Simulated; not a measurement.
Crystal: ScRh3C.

```
CELL_PARAMETERS angstrom
4.07473 0.00000 0.00000
0.00000 4.07473 0.00000
0.00000 0.00000 4.07473
ATOMIC_POSITIONS crystal
Rh 0.50000 0.50000 0.00000
Rh 0.50000 0.00000 0.50000
Rh 0.00000 0.50000 0.50000
Sc 0.00000 0.00000 0.00000
C 0.50000 0.50000 0.50000
```

The cell comes from a database or a generator and needn't be the stable form of this composition.

* Program: an electronic-structure code
* Task: single point
* Functional: PBE
* Potentials or basis: built-in PAW
* Cutoff: 420 eV (not typed: the program's choice for these potentials)
* k mesh: 7 × 7 × 7
* Occupations: fermi-dirac, width 0.05 eV
* Spin: no spin polarisation

On this cell: pressure 2.8 GPa; largest force zero by symmetry; band gap on the k mesh none (metal or under the smearing width).

The same run follows on a disturbed copy (atoms moved at random, drawn with an rms of 0.05 Å):

```
CELL_PARAMETERS angstrom
4.07473 0.00000 0.00000
0.00000 4.07473 0.00000
0.00000 0.00000 4.07473
ATOMIC_POSITIONS crystal
Rh 0.50734 0.50629 0.00511
Rh 0.50545 0.99698 0.51023
Rh 0.00563 0.50814 0.49703
Sc 0.00347 0.99946 0.99741
C 0.49761 0.49716 0.49609
```

Problem. What does the disturbed cell give?

Solution. The energy (extrapolated to zero smearing) moves by +4.1 meV/atom; pressure 3.0 GPa; largest force 0.377 eV/Å; band gap on the k mesh none (metal or under the smearing width).

Forces in eV/Å, atoms in the order of the input:
```
Rh  -0.025 -0.128 -0.354
Rh   0.026  0.279 -0.187
Rh  -0.246 -0.179  0.186
Sc   0.043  0.105  0.119
C    0.202 -0.077  0.235
```

Stress tensor (GPa, compression positive):
```
 3.09 -0.02 -0.01
-0.02  2.89 -0.10
-0.01 -0.10  3.12
```

Cost: of two timed runs behind this (PBE single point; inputs of 5 atoms), the shorter needed 1.9 s of wall time and the longer 19 s, on 2 threads of Intel Xeon at 2.7 GHz. Launch command: `dft run input.yaml --threads 2 --pin off --max-ram 5120MiB --backend cpu --events-out ev --progress --plain --runs-dir out`. The hosts were shared with other jobs. The program was a development build.
